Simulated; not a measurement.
Runs of the program on SbAs. The structure is trigonal, space group R-3m (No. 166). Conventional cell: a = 4.025 Å, b = 4.025 Å, c = 10.837 Å, α = 90.00°, β = 90.00°, γ = 120.00°. Around Sb (site symmetry -3m) lie 6 As at 2.94 Å. As (site symmetry -3m) has 6 Sb at 2.94 Å as nearest neighbours. Measurements of this composition are mostly on another form, of space group No. 160.

```tsv
task	level	potentials or basis	spin	cell	k mesh	cutoff (eV)	smearing	basis error allowed	gap on the mesh (eV)	pressure (GPa)	moment (μB)
projected density of states	PBE	all-electron LAPW, relativistic spinors	non-collinear, random start, SOC	as given	6 × 6 × 6	223	gaussian 0.1 eV	0.0005 eV/atom	-	(b)	0.00
density of states	BLYP+D4	all-electron LAPW, scalar-relativistic	non-collinear, ferromagnetic start	as given	6 × 6 × 6	187	fermi-dirac 0.05 eV	0.002 eV/atom	none	-1.9	0.00
single point	PBE	all-electron LAPW, scalar-relativistic	off	atoms moved at random, drawn with an rms of 0.05 Å	8 × 8 × 8	213	fermi-dirac 0.05 eV	0.001 eV/atom	none	-1.1	-
single point	PBE	all-electron LAPW, scalar-relativistic	off	as given	8 × 8 × 8	205	fermi-dirac 0.05 eV	0.001 eV/atom	none	-1.2	-
projected density of states	BLYP	all-electron LAPW, inner shells corrected to Dirac's equation	non-collinear, random start	volume scaled by 0.96	6 × 6 × 6	213	fermi-dirac 0.1 eV	0.001 eV/atom	-	7.1	0.00
projected density of states	LDA	all-electron LAPW, relativistic spinors	non-collinear, ferromagnetic start, SOC	volume scaled by 0.92	6 × 6 × 6	221	gaussian 0.05 eV	0.001 eV/atom	-	(a)	0.00
```

Question: Fill in the values left out.

Answer: (a) 0.3; (b) -1.0.

Caveats: the k mesh is thin for a metal, which can move the energy by tens of meV per atom (some runs); the starting moments weren't kept (some runs); pairwise dispersion overbinds metals, which lowers pressure and volume (some runs); spin-orbit coupling is left out, which moves the levels of the heavy elements (some runs).

A k mesh can miss the band edges, and rows without SOC leave out spin-orbit coupling on As, Sb.

A gap of «none» marks a metal or a gap under the smearing width.

Timing: 6 timed runs behind this (inputs of 2 atoms) needed 6.2 s to 5.3 min of wall time each (median 50 s), on one thread of AMD EPYC 9R45 (Zen 5) or Intel Xeon 6975P-C (Granite Rapids). Launch command: `dft run input.yaml --threads 1 --pin off --max-ram 2560MiB --backend cpu --events-out ev --progress --plain --runs-dir out`. The hosts were shared, so the times are rough. The program was a development build.
